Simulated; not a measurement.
## Na2CuP: input, output and frames of a trajectory

Theory: DFT PBEsol, scalar-relativistic, plane waves, PAW. Settings: plane waves to 420 eV, k-mesh 2×2×2 (shifted by 0.5, 0.5, 0.5 steps), Fermi–Dirac smearing 0.069 eV. The mesh is coarse. No spin polarisation.

16 atoms, starting at 1.02 times the perfect crystal's volume (space group Cmcm, the cell as given, not relaxed at this level); Langevin thermostat and barostat at 800 K (friction 0.005 fs⁻¹), target pressure 0 GPa; 42 steps of 3 fs. The run is short and not equilibrated. The steps keep the starting cell's plane waves.

The calculation finished and met its thresholds.

Command:
```bash
dft run input.yaml --threads 4 --pin off --max-ram 5120MiB --backend cpu --events-out ev --progress --plain --runs-dir out
```

Input:
```yaml
crystal:
  lattice:
    - [0.0, -7.0262265127, 0.0]
    - [4.3637094459, -3.5131132564, 5.3351003607]
    - [-4.3637094459, -3.5131132564, 5.3351003607]
  atoms:
    - { symbol: Na, position: [0.0162, 0.9523, 0.2977] }
    - { symbol: Na, position: [0.5162, 0.4523, 0.7977] }
    - { symbol: Na, position: [0.4838, 0.5477, 0.2023] }
    - { symbol: Na, position: [0.9838, 0.0477, 0.7023] }
    - { symbol: Na, position: [0.4838, 0.2023, 0.5477] }
    - { symbol: Na, position: [0.9838, 0.7023, 0.0477] }
    - { symbol: Na, position: [0.0162, 0.2977, 0.9523] }
    - { symbol: Na, position: [0.5162, 0.7977, 0.4523] }
    - { symbol: Cu, position: [0.0, 0.5, 0.5] }
    - { symbol: Cu, position: [0.5, 0.0, 0.0] }
    - { symbol: Cu, position: [0.75, 0.75, 0.75] }
    - { symbol: Cu, position: [0.25, 0.25, 0.25] }
    - { symbol: P, position: [0.1345, 0.625, 0.625] }
    - { symbol: P, position: [0.6345, 0.125, 0.125] }
    - { symbol: P, position: [0.3655, 0.875, 0.875] }
    - { symbol: P, position: [0.8655, 0.375, 0.375] }
basis:
  ecutwfc: 420
kpoints:
  mp_grid: { grid: [2, 2, 2], shift: [0.5, 0.5, 0.5] }
hamiltonian:
  xc: pbesol
scf:
  occupations: { method: fermi_dirac, width: 0.0689 }
  lower_state_search: "off"
  convergence: { dr2_threshold: 1.0e-07 }
output:
  forces: true
  stress: true
md:
  timestep: 3.0
  n_steps: 42
  ensemble: npt_langevin
  temperature: 800.0
  initial_velocities: maxwell_boltzmann
  seed: 84408
  friction: 0.005
  pressure: 0.0
```

Output (its end):
```
...
--- Per-component energies (eV) ---
  E_band       = -3792.595050
  E_kinetic    = 2451.651890
  E_local      = -35208.292517  (includes V_loc(G=0)·N_el)
  E_nonlocal   = 2635.139958
  E_hartree    = 14789.195688
  E_xc         = -907.524315
  E_vxc        = -1101.839099  (∫ρ·V_xc dr)
  E_paw        = -10753.412763  (= ΣΔE_a)
  E_vpaw       = -2147.638598  (= ΣTr[D̂ρ^β])
  E_aug_tail   = 0.000824  (compensation charges beyond the density's cutoff)
  E_ewald      = -14134.951031
  E_core_change = 1.446743  (= ΣΔE_core)
  E_smearing   = -0.000022  (= −TS)
  E_closure    = -0.000000  (closes the sum)
  Σ components = -41126.745543   (vs F -41126.745543, Δ=0.00e0)
--- Forces (eV/Å), atoms counted from 1 ---
  atom   1  Na    -0.30748195    -0.03331367     0.69341090
  atom   2  Na    -0.28670133    -0.33655093    -0.24104806
  atom   3  Na     0.64288306     0.15350259     0.15791732
  atom   4  Na     0.41548256     0.59335448     0.09079580
  atom   5  Na    -0.59195453     0.09845346     0.02999813
  atom   6  Na     0.29841329     0.18266930    -0.18981349
  atom   7  Na     0.14964792     0.19010269    -0.28455021
  atom   8  Na    -0.63679641     0.17826554     0.07608602
  atom   9  Cu    -0.04659239     0.54688626     0.14660279
  atom  10  Cu     0.02126064    -0.03876998     0.06461150
  atom  11  Cu    -0.32888518    -0.51506000    -0.25982235
  atom  12  Cu    -0.42948591    -0.99139696    -0.73258690
  atom  13  P     -0.06549375     0.40717577    -0.13811582
  atom  14  P      0.83141237    -1.28869529     1.27576159
  atom  15  P      0.29294287     0.93767537    -1.21820885
  atom  16  P      0.04136779    -0.08429319     0.52896006
  max |Σ_I F_I| component: 1.90e-5 eV/Å
--- Stress (GPa, compression-positive) ---
        1.018349      -0.685097      -0.380548
       -0.685097       0.979030      -0.972025
       -0.380548      -0.972024      -0.218086
  P = ⅓ Tr σ = 0.5931 GPa (5.931 kbar)
--- MD trajectory: 42 steps, t = 0.0 → 126.0 fs ---
  final state: T = 502.4 K   F+E_penalty+E_count = -41126.74558706 eV   E_kin = 1.039032 eV
  conserved energy: peak-to-peak 2.526e-3 eV (1.579e-4 eV/atom) over 126.0 fs
  cell: V = 315.3146 Å³ at the end; means of 43 rows, the approach among them: V = 321.2167 Å³, P_inst = 0.0461 GPa
  mean static stress (GPa): xx 0.3504  yy -0.3433  zz -0.8725  yz -0.2530  xz -0.1452  xy -0.5621
  the result is of one more SCF, on plane waves selected at the last cell: its energy does not rank with the rows'
```

Frames along the run (Å, eV/Å; dE is the potential energy from the first frame):

```xyz
16
Lattice="0.000 -7.026 0.000 4.364 -3.513 5.335 -4.364 -3.513 5.335" Properties=species:S:1:pos:R:3:forces:R:3 pbc="T T T" time_fs=0.00 dE_eV=0.0000 T_K=750
Na    2.856   -4.505    6.669   -0.051   -0.039    0.001
Na   -1.507   -8.018    6.669   -0.051   -0.039    0.001
Na    1.507   -6.034    4.001    0.051    0.039   -0.001
Na   -2.856   -9.547    4.001    0.051    0.039   -0.001
Na   -1.507   -6.034    4.001   -0.051    0.039   -0.001
Na    2.856   -9.547    4.001   -0.051    0.039   -0.001
Na   -2.856   -4.505    6.669    0.051   -0.039    0.001
Na    1.507   -8.018    6.669    0.051   -0.039    0.001
Cu    0.000   -3.513    5.335    0.000    0.000    0.000
Cu    0.000   -3.513    0.000    0.000    0.000    0.000
Cu    0.000  -10.539    8.003    0.000    0.000    0.000
Cu    0.000   -3.513    2.668    0.000    0.000    0.000
P     0.000   -5.336    6.669    0.000    0.415    0.009
P     0.000   -5.336    1.334    0.000    0.415    0.009
P     0.000   -8.716    9.336    0.000   -0.415   -0.009
P     0.000   -8.716    4.001    0.000   -0.415   -0.009
16
Lattice="0.000 -7.025 0.000 4.363 -3.512 5.334 -4.363 -3.512 5.334" Properties=species:S:1:pos:R:3:forces:R:3 pbc="T T T" time_fs=9.00 dE_eV=0.0756 T_K=724
Na    2.860   -4.558    6.694    0.023    0.055   -0.016
Na   -1.512   -8.066    6.719    0.042    0.050   -0.018
Na    1.514   -6.015    4.028   -0.028    0.035   -0.064
Na   -2.900   -9.589    4.072    0.086    0.087   -0.114
Na   -1.574   -6.094    4.048    0.093    0.046   -0.087
Na    2.807   -9.472    4.043    0.013   -0.063   -0.047
Na   -2.777   -4.523    6.633   -0.109   -0.018    0.085
Na    1.510   -7.967    6.651    0.086   -0.106    0.072
Cu   -0.030   -3.542    5.303    0.067    0.075    0.091
Cu    0.002   -3.537   -0.017    0.051    0.179   -0.027
Cu    0.008  -10.482    7.954    0.023   -0.048    0.220
Cu    0.010   -3.498    2.690    0.010   -0.419   -0.408
P     0.025   -5.332    6.708   -0.069    0.435   -0.206
P     0.076   -5.322    1.287   -0.279    0.268    0.405
P     0.013   -8.714    9.379   -0.106   -0.348   -0.258
P    -0.054   -8.723    3.954    0.097   -0.229    0.371
16
Lattice="0.000 -7.019 0.000 4.359 -3.509 5.330 -4.359 -3.509 5.330" Properties=species:S:1:pos:R:3:forces:R:3 pbc="T T T" time_fs=18.00 dE_eV=0.3203 T_K=653
Na    2.871   -4.639    6.703    0.048    0.186   -0.034
Na   -1.499   -8.112    6.770    0.106    0.160   -0.057
Na    1.501   -5.978    4.045   -0.083    0.019   -0.123
Na   -2.928   -9.645    4.132    0.097    0.156   -0.243
Na   -1.660   -6.138    4.090    0.287   -0.012   -0.153
Na    2.740   -9.395    4.084    0.116   -0.154   -0.094
Na   -2.711   -4.536    6.603   -0.235   -0.001    0.174
Na    1.504   -7.913    6.621    0.119   -0.166    0.148
Cu   -0.049   -3.571    5.264    0.095    0.117    0.248
Cu    0.006   -3.550   -0.031    0.063    0.344   -0.092
Cu    0.024  -10.423    7.903    0.037   -0.133    0.405
Cu    0.011   -3.481    2.707    0.070   -0.852   -0.813
P     0.047   -5.322    6.736   -0.124    0.426   -0.380
P     0.145   -5.287    1.243   -0.510   -0.086    0.828
P     0.027   -8.719    9.414   -0.273   -0.123   -0.552
P    -0.113   -8.732    3.917    0.186    0.121    0.738
16
Lattice="0.000 -7.010 0.000 4.354 -3.505 5.323 -4.354 -3.505 5.323" Properties=species:S:1:pos:R:3:forces:R:3 pbc="T T T" time_fs=30.00 dE_eV=0.7211 T_K=404
Na    2.852   -4.758    6.717    0.144    0.360   -0.089
Na   -1.494   -8.171    6.820    0.254    0.330   -0.106
Na    1.447   -5.936    4.043   -0.094   -0.010   -0.171
Na   -2.951   -9.704    4.189    0.108    0.211   -0.402
Na   -1.778   -6.206    4.132    0.580   -0.093   -0.201
Na    2.676   -9.329    4.152    0.183   -0.245   -0.182
Na   -2.642   -4.525    6.579   -0.351   -0.041    0.267
Na    1.505   -7.836    6.573    0.106   -0.274    0.248
Cu   -0.062   -3.613    5.225    0.098    0.227    0.360
Cu    0.009   -3.562   -0.037    0.014    0.529   -0.214
Cu    0.029  -10.363    7.860    0.098   -0.425    0.387
Cu    0.010   -3.472    2.697    0.157   -0.971   -0.893
P     0.087   -5.317    6.751   -0.307    0.485   -0.440
P     0.226   -5.253    1.217   -0.773   -0.471    1.152
P     0.035   -8.736    9.416   -0.533    0.220   -0.610
P    -0.184   -8.735    3.903    0.317    0.169    0.895
16
Lattice="0.000 -7.001 0.000 4.348 -3.501 5.316 -4.348 -3.501 5.316" Properties=species:S:1:pos:R:3:forces:R:3 pbc="T T T" time_fs=39.00 dE_eV=0.9070 T_K=387
Na    2.867   -4.848    6.727    0.134    0.515   -0.160
Na   -1.494   -8.175    6.853    0.339    0.395   -0.173
Na    1.405   -5.915    4.002   -0.097   -0.035   -0.125
Na   -2.960   -9.751    4.198    0.077    0.281   -0.411
Na   -1.842   -6.237    4.146    0.776   -0.150   -0.232
Na    2.640   -9.295    4.187    0.196   -0.289   -0.208
Na   -2.590   -4.531    6.568   -0.431   -0.039    0.296
Na    1.522   -7.784    6.543    0.052   -0.346    0.284
Cu   -0.075   -3.632    5.206    0.111    0.327    0.343
Cu    0.007   -3.555   -0.035    0.014    0.251   -0.066
Cu    0.043  -10.326    7.838    0.098   -0.671    0.236
Cu    0.016   -3.469    2.668    0.150   -0.747   -0.586
P     0.114   -5.301    6.743   -0.377    0.403   -0.420
P     0.258   -5.254    1.227   -0.888   -0.344    0.962
P     0.027   -8.751    9.387   -0.658    0.562   -0.450
P    -0.245   -8.727    3.922    0.504   -0.114    0.709
16
Lattice="0.000 -6.994 0.000 4.344 -3.497 5.311 -4.344 -3.497 5.311" Properties=species:S:1:pos:R:3:forces:R:3 pbc="T T T" time_fs=48.00 dE_eV=1.0178 T_K=391
Na    2.893   -4.932    6.731    0.106    0.681   -0.198
Na   -1.467   -8.173    6.893    0.249    0.420   -0.305
Na    1.370   -5.882    3.944   -0.090   -0.107   -0.004
Na   -2.971   -9.794    4.184    0.033    0.371   -0.335
Na   -1.888   -6.260    4.155    0.909   -0.180   -0.276
Na    2.602   -9.270    4.219    0.219   -0.327   -0.226
Na   -2.551   -4.547    6.552   -0.486   -0.007    0.324
Na    1.554   -7.751    6.517   -0.026   -0.363    0.304
Cu   -0.084   -3.655    5.190    0.102    0.488    0.262
Cu    0.014   -3.544   -0.038    0.024   -0.222    0.238
Cu    0.068  -10.310    7.824    0.059   -0.766    0.117
Cu    0.023   -3.476    2.638    0.109   -0.483   -0.201
P     0.142   -5.259    6.728   -0.355   -0.031   -0.350
P     0.262   -5.286    1.269   -0.877    0.127    0.406
P     0.001   -8.755    9.344   -0.632    0.725   -0.115
P    -0.295   -8.732    3.967    0.654   -0.327    0.358
16
Lattice="0.000 -6.989 0.000 4.341 -3.495 5.307 -4.341 -3.495 5.307" Properties=species:S:1:pos:R:3:forces:R:3 pbc="T T T" time_fs=57.00 dE_eV=1.1392 T_K=413
Na    2.921   -5.007    6.728    0.070    0.841   -0.186
Na   -1.405   -8.172    6.918   -0.025    0.423   -0.471
Na    1.333   -5.883    3.883   -0.049   -0.154    0.156
Na   -2.972   -9.838    4.163   -0.003    0.464   -0.221
Na   -1.912   -6.265    4.162    0.916   -0.178   -0.331
Na    2.586   -9.262    4.250    0.227   -0.363   -0.230
Na   -2.530   -4.574    6.548   -0.512    0.037    0.343
Na    1.591   -7.732    6.510   -0.095   -0.356    0.294
Cu   -0.089   -3.676    5.176    0.086    0.688    0.083
Cu    0.030   -3.535   -0.039   -0.027   -0.490    0.396
Cu    0.092  -10.308    7.822    0.011   -0.685    0.097
Cu    0.030   -3.491    2.617    0.082   -0.258    0.136
P     0.168   -5.197    6.701   -0.253   -0.824   -0.142
P     0.236   -5.316    1.325   -0.694    0.408   -0.194
P    -0.058   -8.752    9.301   -0.393    0.682    0.312
P    -0.313   -8.754    4.019    0.661   -0.234   -0.043
16
Lattice="0.000 -6.978 0.000 4.334 -3.489 5.298 -4.334 -3.489 5.298" Properties=species:S:1:pos:R:3:forces:R:3 pbc="T T T" time_fs=69.00 dE_eV=1.3218 T_K=344
Na    2.928   -5.044    6.702    0.043    0.904   -0.112
Na   -1.332   -8.157    6.939   -0.330    0.417   -0.721
Na    1.271   -5.881    3.817    0.089   -0.248    0.382
Na   -2.964   -9.877    4.147   -0.034    0.525   -0.111
Na   -1.872   -6.260    4.180    0.657   -0.099   -0.383
Na    2.584   -9.284    4.278    0.212   -0.362   -0.223
Na   -2.541   -4.631    6.580   -0.482    0.116    0.324
Na    1.639   -7.728    6.500   -0.181   -0.306    0.273
Cu   -0.091   -3.699    5.169   -0.005    0.978   -0.241
Cu    0.065   -3.522   -0.024   -0.185   -0.411    0.268
Cu    0.133  -10.307    7.820   -0.110   -0.282    0.356
Cu    0.045   -3.508    2.604   -0.032    0.191    0.538
P     0.178   -5.138    6.671   -0.091   -1.827    0.227
P     0.174   -5.311    1.391   -0.408    0.188   -0.880
P    -0.158   -8.715    9.261    0.163    0.136    0.728
P    -0.335   -8.783    4.067    0.694    0.078   -0.425
16
Lattice="0.000 -6.969 0.000 4.328 -3.485 5.292 -4.328 -3.485 5.292" Properties=species:S:1:pos:R:3:forces:R:3 pbc="T T T" time_fs=78.00 dE_eV=1.2793 T_K=346
Na    2.921   -5.028    6.666    0.059    0.829   -0.019
Na   -1.285   -8.138    6.944   -0.501    0.399   -0.869
Na    1.246   -5.905    3.777    0.160   -0.266    0.459
Na   -2.969   -9.877    4.117   -0.031    0.510   -0.035
Na   -1.812   -6.271    4.171    0.416   -0.025   -0.354
Na    2.562   -9.333    4.284    0.253   -0.323   -0.195
Na   -2.563   -4.688    6.617   -0.397    0.176    0.235
Na    1.660   -7.754    6.504   -0.208   -0.238    0.242
Cu   -0.090   -3.705    5.167    0.003    0.720   -0.041
Cu    0.077   -3.523   -0.001   -0.266   -0.230    0.051
Cu    0.160  -10.308    7.827   -0.223   -0.230    0.407
Cu    0.060   -3.511    2.616   -0.136    0.225    0.491
P     0.185   -5.156    6.663   -0.141   -1.683    0.303
P     0.102   -5.313    1.402   -0.171    0.108   -0.915
P    -0.219   -8.686    9.251    0.535   -0.350    0.854
P    -0.333   -8.803    4.092    0.649    0.377   -0.613
16
Lattice="0.000 -6.965 0.000 4.326 -3.483 5.289 -4.326 -3.483 5.289" Properties=species:S:1:pos:R:3:forces:R:3 pbc="T T T" time_fs=87.00 dE_eV=1.0994 T_K=422
Na    2.903   -4.980    6.624    0.099    0.683    0.086
Na   -1.271   -8.103    6.931   -0.507    0.306   -0.832
Na    1.240   -5.941    3.764    0.168   -0.229    0.417
Na   -2.983   -9.886    4.089    0.000    0.498    0.021
Na   -1.745   -6.292    4.149    0.216    0.060   -0.286
Na    2.545   -9.385    4.293    0.293   -0.260   -0.178
Na   -2.600   -4.739    6.668   -0.248    0.222    0.124
Na    1.673   -7.798    6.522   -0.250   -0.153    0.205
Cu   -0.077   -3.695    5.172    0.036    0.190    0.432
Cu    0.083   -3.522    0.022   -0.322   -0.125   -0.084
Cu    0.178  -10.320    7.855   -0.331   -0.506    0.145
Cu    0.074   -3.503    2.642   -0.237    0.033    0.221
P     0.195   -5.221    6.655   -0.343   -0.844    0.258
P     0.031   -5.307    1.400    0.093    0.038   -0.689
P    -0.266   -8.684    9.259    0.742   -0.537    0.764
P    -0.326   -8.815    4.096    0.591    0.625   -0.605
16
Lattice="0.000 -6.959 0.000 4.322 -3.479 5.284 -4.322 -3.479 5.284" Properties=species:S:1:pos:R:3:forces:R:3 pbc="T T T" time_fs=96.00 dE_eV=0.9245 T_K=515
Na    2.889   -4.894    6.560    0.028    0.510    0.228
Na   -1.280   -8.047    6.898   -0.430    0.157   -0.646
Na    1.231   -5.978    3.768    0.169   -0.151    0.288
Na   -3.000   -9.892    4.069    0.055    0.497    0.042
Na   -1.671   -6.291    4.114    0.010    0.127   -0.209
Na    2.534   -9.431    4.287    0.321   -0.176   -0.175
Na   -2.648   -4.755    6.718   -0.121    0.239    0.011
Na    1.680   -7.820    6.533   -0.349   -0.066    0.167
Cu   -0.065   -3.694    5.178    0.013    0.017    0.648
Cu    0.078   -3.523    0.034   -0.323   -0.045   -0.146
Cu    0.181  -10.328    7.882   -0.397   -0.721   -0.107
Cu    0.084   -3.470    2.673   -0.320   -0.454   -0.285
P     0.176   -5.286    6.655   -0.383   -0.169    0.179
P    -0.049   -5.285    1.373    0.437   -0.083   -0.187
P    -0.296   -8.700    9.274    0.783   -0.379    0.449
P    -0.306   -8.805    4.075    0.507    0.697   -0.257
16
Lattice="0.000 -6.948 0.000 4.315 -3.474 5.276 -4.315 -3.474 5.276" Properties=species:S:1:pos:R:3:forces:R:3 pbc="T T T" time_fs=108.00 dE_eV=0.9010 T_K=562
Na    2.875   -4.773    6.464   -0.131    0.307    0.461
Na   -1.301   -7.948    6.848   -0.319   -0.100   -0.378
Na    1.208   -6.019    3.774    0.278   -0.023    0.159
Na   -3.035   -9.875    4.030    0.207    0.508    0.072
Na   -1.577   -6.258    4.051   -0.259    0.171   -0.112
Na    2.538   -9.490    4.249    0.332   -0.052   -0.185
Na   -2.715   -4.740    6.777    0.036    0.244   -0.159
Na    1.691   -7.854    6.521   -0.582    0.065    0.133
Cu   -0.047   -3.694    5.203   -0.036    0.052    0.648
Cu    0.051   -3.527    0.028   -0.165    0.204   -0.262
Cu    0.175  -10.352    7.908   -0.443   -0.699   -0.217
Cu    0.083   -3.415    2.705   -0.358   -1.210   -0.959
P     0.144   -5.352    6.678   -0.335    0.410   -0.035
P    -0.119   -5.228    1.301    0.826   -0.705    0.737
P    -0.286   -8.723    9.315    0.652    0.042   -0.334
P    -0.245   -8.767    4.038    0.299    0.783    0.431
16
Lattice="0.000 -6.942 0.000 4.312 -3.471 5.271 -4.312 -3.471 5.271" Properties=species:S:1:pos:R:3:forces:R:3 pbc="T T T" time_fs=117.00 dE_eV=0.9856 T_K=505
Na    2.874   -4.679    6.405   -0.259    0.157    0.616
Na   -1.310   -7.893    6.813   -0.299   -0.256   -0.271
Na    1.182   -6.052    3.773    0.452    0.073    0.139
Na   -3.057   -9.870    4.010    0.337    0.546    0.084
Na   -1.522   -6.199    3.988   -0.426    0.130   -0.043
Na    2.552   -9.543    4.205    0.324    0.050   -0.179
Na   -2.764   -4.732    6.803    0.136    0.243   -0.255
Na    1.683   -7.878    6.494   -0.670    0.135    0.108
Cu   -0.044   -3.701    5.233   -0.040    0.253    0.453
Cu    0.032   -3.537    0.016   -0.031    0.317   -0.269
Cu    0.157  -10.370    7.928   -0.412   -0.641   -0.262
Cu    0.078   -3.395    2.718   -0.419   -1.350   -1.041
P     0.111   -5.370    6.703   -0.222    0.520   -0.132
P    -0.142   -5.195    1.265    0.908   -1.224    1.260
P    -0.248   -8.741    9.347    0.479    0.489   -0.844
P    -0.179   -8.728    4.035    0.141    0.561    0.635
16
Lattice="0.000 -6.940 0.000 4.310 -3.470 5.270 -4.310 -3.470 5.270" Properties=species:S:1:pos:R:3:forces:R:3 pbc="T T T" time_fs=126.00 dE_eV=0.9724 T_K=502
Na    2.869   -4.567    6.365   -0.307   -0.033    0.693
Na   -1.327   -7.871    6.785   -0.287   -0.337   -0.241
Na    1.163   -6.079    3.778    0.643    0.153    0.158
Na   -3.055   -9.871    3.984    0.415    0.593    0.091
Na   -1.467   -6.148    3.931   -0.592    0.098    0.030
Na    2.568   -9.612    4.158    0.298    0.183   -0.190
Na   -2.790   -4.702    6.808    0.150    0.190   -0.285
Na    1.669   -7.920    6.477   -0.637    0.178    0.076
Cu   -0.041   -3.705    5.268   -0.047    0.547    0.147
Cu    0.018   -3.536    0.000    0.021   -0.039    0.065
Cu    0.121  -10.400    7.948   -0.329   -0.515   -0.260
Cu    0.059   -3.405    2.718   -0.429   -0.991   -0.733
P     0.067   -5.372    6.717   -0.065    0.407   -0.138
P    -0.130   -5.188    1.261    0.831   -1.289    1.276
P    -0.190   -8.754    9.373    0.293    0.938   -1.218
P    -0.115   -8.679    4.036    0.041   -0.084    0.529
```

Wall time of the runs with 16 atoms in the input: PBEsol single point, 3 s; PBEsol dynamics run, 2.1 min. They ran on 4 threads (processor not recorded). Each time covers all that its run computed. The program was a development build.
